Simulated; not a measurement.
# WO2: levels along high-symmetry lines

```
CELL_PARAMETERS angstrom
4.86000 0.00000 0.00000
0.00000 4.86000 0.00000
0.00000 0.00000 2.77000
ATOMIC_POSITIONS crystal
W 0.00000 0.00000 0.00000
W 0.50000 0.50000 0.50000
O 0.30000 0.30000 0.00000
O 0.20000 0.80000 0.50000
O 0.70000 0.70000 0.00000
O 0.80000 0.20000 0.50000
```

Atom numbers follow the list: W1, W2, O3, O4, O5, O6.

Conventional cell: a = 4.860 Å, b = 4.860 Å, c = 2.770 Å, α = 90.00°, β = 90.00°, γ = 90.00°. W (atom 1) is surrounded by 6 O at 1.95 to 2.06 Å. Around O (atom 3) lie 3 W at 1.95 to 2.06 Å.

The geometry is COD entry 5910153, unchecked; take it as a test cell. It is an old determination, and later ones may differ.

No spin–orbit coupling, which matters for the heavy atoms here.

The calculation used DFT, PBE, all-electron LAPW, scalar-relativistic.

Numerical set-up: a Γ-centred 6×6×11 k mesh, Fermi–Dirac smearing of 0.08 eV, basis error target 1 meV/atom, no spin polarisation.

Points in fractions of the reciprocal vectors of this cell: Γ (0, 0, 0), X (0, 0.5, 0), M (0.5, 0.5, 0), Z (0, 0, 0.5), R (0, 0.5, 0.5), A (0.5, 0.5, 0.5). The path joins them by straight lines in the order Γ–X–M–Γ–Z–R–A–Z–X; legs that retrace an earlier one aren't tabulated. Energies are in eV from the Fermi level.

Problem. Is there a gap?

Solution. none: bands cross the Fermi level, a metal.

Problem. List the levels between -14 and 8 eV at the symmetry points.

Solution. 
Γ: -10.56, -10.10, -9.03, -7.56 (×2), -6.45 (×2), -4.96, -4.57 (×2), -4.25, -4.17, -2.25, -2.15, -0.10, 0.56 (×2), 2.93, 3.17, 3.34, 6.28 (×2), 7.11, 7.90 (×2)
X: -9.40 (×2), -7.54 (×2), -7.48 (×2), -7.44 (×2), -4.88 (×2), -4.66 (×2), -1.25 (×2), 1.13 (×2), 1.61 (×2), 4.69 (×2), 5.72 (×2), 5.75 (×2)
M: -10.31 (×2), -7.59 (×2), -6.58 (×2), -6.57 (×2), -5.15 (×2), -4.58 (×2), -2.26 (×2), 0.58 (×2), 1.96 (×2), 3.97 (×2), 6.26 (×2), 7.28 (×2)
Z: -8.85 (×2), -7.87 (×2), -7.50 (×4), -5.94 (×2), -5.23 (×2), 0.18 (×2), 0.52 (×2), 3.00 (×2), 4.25 (×2), 7.06 (×2)
R: -9.52 (×2), -8.94 (×2), -6.66 (×2), -6.31 (×2), -5.81 (×2), -4.87 (×2), -1.52 (×2), 1.26 (×2), 2.98 (×2), 4.14 (×2)
A: -8.83 (×2), -8.53 (×2), -7.49 (×2), -7.48 (×2), -5.13 (×2), -4.62 (×2), -0.26 (×2), 0.02 (×2), 3.08 (×2), 4.97 (×2), 6.64 (×2)

Cost: the run behind this (6 atoms in its input) took 2.2 min (wall time) on 2 threads (processor not recorded). The program was a development build.
